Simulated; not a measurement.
A 2-atom cell of RbAu (Pm-3m) from a materials database at its r2SCAN geometry, run in a PAW code at 4 levels of theory. (Simulation; spin polarisation is off.)

The LDA input:
```yaml
crystal:
  lattice:
    - [4.0996635033, 0.0, 0.0]
    - [0.0, 4.0996635033, 0.0]
    - [0.0, 0.0, 4.0996635033]
  atoms:
    - { symbol: Rb, position: [0.5, 0.5, 0.5] }
    - { symbol: Au, position: [0.0, 0.0, 0.0] }
kpoints:
  mp_grid: { grid: [6, 6, 6] }
  band_path:
    path:
      - [0.0, 0.0, 0.0]
      - [0.0, 0.5, 0.0]
      - [0.5, 0.5, 0.0]
      - [0.5, 0.5, 0.5]
      - [0.0, 0.0, 0.5]
    npoints: 1
hamiltonian:
  xc: lda
scf:
  occupations: { method: fixed }
  n_extra_bands: 4
output:
  forces: true
  stress: true
  eigenvalues: true
```

Main results, then, where recorded, the levels near the gap in eV from the Fermi energy (columns number the bands from 0), one row a point of the path (Γ, X, M, R, X):
```
Crystal: 2 atoms, lattice volume = 68.904 Å³
Symmetry: 48 space group operations
Space group: Pm-3m (ITA 221)
```
```
Basis set: ecut = 420 eV, 1357 PW (Γ)
k-points: 20 of 216
SCF converged after 6 iterations
Free energy (F): -16035.847145 eV
Fermi energy:    6.859330 eV
--- Stress (GPa, compression-positive) ---
       -2.258222       0.000000       0.000000
        0.000000      -2.258222       0.000000
        0.000000       0.000000      -2.258222
  P = ⅓ Tr σ = -2.2582 GPa (-22.582 kbar)
```
```tsv
band_11	band_12	band_13	band_14	band_15	band_16
-2.477	-2.477	-2.477	4.618	4.618	6.290
-2.540	-2.440	-1.549	0.140	4.565	4.863
-2.664	-2.224	-1.308	2.561	2.561	4.531
-2.213	-2.213	0.000	1.601	1.601	1.601
-2.540	-2.440	-1.549	0.140	4.565	4.863
```

With LDA the valence top lies at R and the conduction bottom at X, 0.14 eV higher; the smallest vertical gap, at R, is 1.60 eV.

**Question.** In the first input these blocks are replaced (the band path and keys that only write files left aside):
```yaml
hamiltonian:
  xc: r2scan
```
What comes out?

**Answer.**
```
Basis set: ecut = 500 eV, 1743 PW (Γ)
k-points: 20 of 216
SCF converged after 6 iterations
Free energy (F): -16442.106373 eV
Fermi energy:    7.095646 eV
--- Stress (GPa, compression-positive) ---
       -0.002505       0.000000       0.000000
        0.000000      -0.002505       0.000000
        0.000000       0.000000      -0.002505
  P = ⅓ Tr σ = -0.0025 GPa (-0.025 kbar)
```
```tsv
band_11	band_12	band_13	band_14	band_15	band_16
-2.654	-2.654	-2.654	5.045	5.045	6.708
-2.721	-2.620	-1.617	0.536	5.001	5.280
-2.836	-2.399	-1.335	2.869	2.869	5.065
-2.388	-2.388	0.000	1.919	1.919	1.919
-2.721	-2.620	-1.617	0.536	5.001	5.280
```
r2SCAN gives an indirect gap of 0.54 eV, from R to X; the least direct gap is 1.92 eV at R. The mean stress is close to zero (0.00 GPa).

**Question.** Another run on the same cell gave
```
Basis set: ecut = 500 eV, 1743 PW (Γ)
k-points: 10 of 64
hybrid outer 1: dexx = +3.186e-4 eV, tail = 7.87e-7 eV
hybrid outer 2: dexx = +1.248e-8 eV, tail = 1.06e-8 eV, Δε = 4.80e-4 eV
hybrid SCF converged: 2 outer / 6 inner (+4 warm-up)
Free energy (F): -16440.753564 eV
Fermi energy:    6.992516 eV
--- Stress (GPa, compression-positive) ---
        0.288615       0.000000       0.000000
        0.000000       0.288615       0.000000
        0.000000       0.000000       0.288615
  P = ⅓ Tr σ = 0.2886 GPa (2.886 kbar)
```
```tsv
band_11	band_12	band_13	band_14	band_15	band_16
-3.101	-3.101	-3.101	5.423	5.423	7.152
-3.168	-3.066	-1.810	0.802	5.374	5.694
-3.287	-2.838	-1.490	3.202	3.202	5.426
-2.827	-2.827	0.000	2.236	2.236	2.236
-3.168	-3.066	-1.810	0.802	5.374	5.694
```
Which level of theory and mesh gave it?

**Answer.** It is r2SCANh, judged by the exchange loop and the size of the gap (a near hybrid could fit too), on 4×4×4; the blocks that differ from the first input, but for the band path:
```yaml
kpoints:
  mp_grid: { grid: [4, 4, 4] }
hamiltonian:
  xc: r2scanh
```
The r2SCANh gap is indirect, 0.80 eV (R to X), below the direct gap of 2.24 eV at R. The mean stress, +0.3 GPa, is small, and the program warns that its thresholds are loose for a hybrid's stress.

**Question.** In the first input these blocks are replaced (the band path and keys that only write files left aside):
```yaml
kpoints:
  mp_grid: { grid: [4, 4, 4] }
hamiltonian:
  xc: hse06
```
What comes out?

**Answer.**
```
Basis set: ecut = 420 eV, 1357 PW (Γ)
k-points: 10 of 64
Exchange kernel: α = 0.2500, screened, ω = 0.2079 Å⁻¹, Wigner–Seitz truncation, v(0) = 1036.8960 eV·Å³, q-mesh 4×4×4
hybrid outer 1: dexx = +5.068e-3 eV, tail = 2.63e-5 eV
hybrid outer 2: dexx = +2.476e-7 eV, tail = 1.08e-8 eV, Δε = 1.96e-3 eV
hybrid SCF converged: 2 outer / 10 inner (+4 warm-up)
Free energy (F): -16422.448282 eV
Fermi energy:    7.345341 eV
--- Stress (GPa, compression-positive) ---
        1.220340       0.000000       0.000000
        0.000000       1.220340       0.000000
        0.000000       0.000000       1.220340
  P = ⅓ Tr σ = 1.2203 GPa (12.203 kbar)
```
```tsv
band_11	band_12	band_13	band_14	band_15	band_16
-3.685	-3.685	-3.685	5.032	5.032	6.828
-3.754	-3.651	-2.030	0.339	5.000	5.326
-3.872	-3.423	-1.669	2.804	2.804	4.975
-3.412	-3.412	0.000	1.831	1.831	1.831
-3.754	-3.651	-2.030	0.339	5.000	5.326
```
The HSE06 gap is indirect, 0.34 eV (R to X), below the direct gap of 1.83 eV at R. At this geometry HSE06 finds +1.2 GPa, compression counted positive: its own equilibrium volume is larger. The stress of a hybrid is loosely converged here.

Small level splittings and stresses of the hybrids carry the error of their coarser meshes.

Totals of different functionals can't be compared.

No spin-orbit coupling is included; it can move band edges with weight on the heavy atoms by tenths of an eV.

The meshes of the hybrids are coarse, so their gaps aren't converged to the digits shown.

Cost: 7 timed runs behind this (inputs of 2 atoms) took 0.93 to 23 s of wall time each (median 3.1 s), on 2 threads of Intel Xeon Platinum 8488C (Sapphire Rapids). Among them: LDA single point, 0.93 s; r2SCAN single point, 2.2 s; r2SCAN relaxation, 7.8 s; HSE06 single point, 22 s; r2SCANh single point, 23 s. Launch command: `dft run input.yaml --threads 2 --pin off --max-ram 2211MiB --backend cpu --events-out ev --progress --plain --runs-dir out`. This isn't a like-for-like benchmark. The hosts were shared with other jobs. The program was a development build.
